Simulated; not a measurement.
Write the native input for the program that does the following.

| Property | Result |
| --- | --- |
| Task | relaxation of cell and atoms |
| Functional | RPBE |
| Dispersion | D4 |
| Potentials or basis | built-in PAW |
| Cutoff | 420 eV (not typed: the program's choice for these potentials) |
| k mesh | 7 × 7 × 4 |
| Occupations | fermi-dirac, width 0.05 eV |
| Spin | collinear spin, ferromagnetic start |
| Starting moments | [7.0, 0.0, 0.0, 0.0, 0.0] μB |

EuZn2Sb2:

```
Eu Sb Zn
1.0
     4.51087    0.00000    0.00000
    -2.25543    3.90652    0.00000
     0.00000    0.00000    7.52255
Eu Sb Zn
1 2 2
Cartesian
  0.0000 0.0000 0.0000
  0.0000 2.6043 2.0117
  2.2554 1.3022 5.5108
  0.0000 2.6043 4.8031
  2.2554 1.3022 2.7194
```

The cell is a database's computed one.

These files were run (other wordings do the same):

input.yaml

```yaml
crystal:
  lattice:
    - [4.5108652591, 0.0, 0.0]
    - [-2.2554326296, 3.9065239075, 0.0]
    - [0.0, 0.0, 7.52254615]
  atoms:
    - { symbol: Eu, position: [0.0, 0.0, 0.0], spin: 7.0 }
    - { symbol: Sb, position: [0.3333333333, 0.6666666667, 0.26742567] }
    - { symbol: Sb, position: [0.6666666667, 0.3333333333, 0.73257433] }
    - { symbol: Zn, position: [0.3333333333, 0.6666666667, 0.63849701] }
    - { symbol: Zn, position: [0.6666666667, 0.3333333333, 0.36150299] }
hamiltonian:
  xc: rpbe
  pseudopotentials: { kind: paw }
  dispersion: d4
magnetization:
  spin_polarized: true
kpoints:
  mp_grid: { grid: [7, 7, 4] }
scf:
  occupations: { method: fermi_dirac, width: 0.05 }
output:
  forces: true
  stress: true
relax:
  f_tol: 0.01
  max_steps: 40
  cell: { stress_tol: 0.05 }
```

Potentials or basis: built-in PAW.

The run is started by

```sh
$ dft run input.yaml --threads 2 --pin off --max-ram 5632MiB --backend cpu --events-out ev --progress --plain --runs-dir out
```

It gave:

```yaml
Relaxed_volume: 25.55 Å³/atom
Relaxed_cell: a = 4.496 Å, b = 4.496 Å, c = 7.296 Å, α = 90.00°, β = 90.00°, γ = 120.00°
Space_group_after_relaxing_to_0.05_Å: P-3m1 (No. 164)
Energy_gained_by_relaxing: 6.9 meV/atom
Ionic_steps: 6
Pressure_after_relaxing: 0.0 GPa
Largest_force_after_relaxing: 0.003 eV/Å
Net_moment: 6.95 μB per cell
Absolute_moment: 7.14 μB per cell
Site_moments: Eu +6.80; Sb -0.02; Zn -0.00 μB
```

Caveat: the plane-wave basis is chosen anew once the cell has moved, so the energies of steps on either side of that aren't comparable; a cell with one magnetic atom can't hold antiferromagnetic order, which such compounds often take; without U or exact exchange the f levels are misplaced, which can close gaps and shift moments and volumes; the PAW data sets come from PBE, with cores solved anew for the run's functional, which leaves a small shift of forces and pressure.

It took 93 s on 2 threads of Intel(R) Xeon(R) Platinum 8259CL CPU @ 2.50GHz (Skylake/Cascade Lake) (shared host), peak memory 0.71 GiB.
